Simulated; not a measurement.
Computed with an electronic-structure code, DFT r2SCAN, scalar-relativistic, plane waves, PAW. Settings: cutoff 500 eV, Γ-centred meshes no coarser than 0.19 Å⁻¹ for metals and 0.3 Å⁻¹ for insulators (2π included), Gaussian smearing.

These are static lattice energies at zero pressure. The comparison covers the computed candidates alone. The k mesh leaves about 4 meV/atom of noise in metals. No run is spin-polarised.

Task: Which is lower for SiMo₃, the Cu3Au (L1_2) or the A15 structure, and by how much?

Result: The A15 structure, by 372 meV/atom. It takes 14.6 Å³/atom against 14.8.

Task: Which is lower for SiMo₃, the Li3N or the ReO3 structure, and by how much?

Result: The Li3N structure, by 1103 meV/atom. It takes 19.0 Å³/atom against 23.0.

Task: Which is lower for SiMo₃, the ReO3 or the A15 structure, and by how much?

Result: The A15 structure, by 2543 meV/atom. It takes 14.6 Å³/atom against 23.0.

Timing: 6 of the runs behind this (r2SCAN cell relaxation) took 9 to 94 s of wall time each (median 54 s), on one thread of Arm Neoverse V2 (where recorded). Some hosts were shared, and the program was a development build.
